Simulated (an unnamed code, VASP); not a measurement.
One calculation of HgS, two programs

```xyz
2
Lattice="0.0000 2.6096 3.6899 2.6096 0.0000 3.6899 2.6096 2.6096 0.0000" Properties=species:S:1:pos:R:3 pbc="T T T"
Hg    0.0000    0.0000    0.0000
S     3.9144    3.9144    5.5349
```

Alike in both runs: task single point; functional PBEsol; k mesh 16 × 16 × 16; occupations gaussian, width 0.15 eV; no spin polarisation.

|  | VASP | unnamed code |
| --- | --- | --- |
| version | VASP 6.6.1 | unnamed code |
| potentials or method | VASP PAW PBE potentials, release 64 (Hg, S) | scalar-relativistic, plane waves, PAW |
| plane-wave cutoff (eV) | 520 | 420 |
| valence electrons in the cell | 18 | 26 |

```tsv
	VASP	unnamed code	unnamed code less VASP
gap on the k mesh at the Fermi level (eV)	none	none	-
pressure (GPa)	-2.0	-2.3	-0.33
largest component of the traceless stress (GPa)	7.23	7.34	+0.114
```

A gap of «none» marks a metal or a gap that the smearing closes. The two sets of potentials don't hold the same shells in valence.

Caveats: the PAW data sets were made with another functional, which shifts forces and pressure a little (VASP). Spin-orbit coupling is left out, which matters for the levels of Hg.

How long it took:

|  | VASP | unnamed code |
| --- | --- | --- |
| wall time | not given | 18 s |
| run on | 1 core | 1 thread |
| processor | AMD EPYC 9R14 (Zen 4) | not recorded |
| launch command | `mpirun -np 1 vasp_std > vasp.out` | `dft run input.yaml --threads 1 --pin off --max-ram 1228MiB --backend cpu --events-out ev --progress --plain --runs-dir out` |

Each run was timed once on a host shared with other jobs, which can slow it. A time includes anything else that the run computed. The unnamed code was a development build. These times show the scale of the cost.
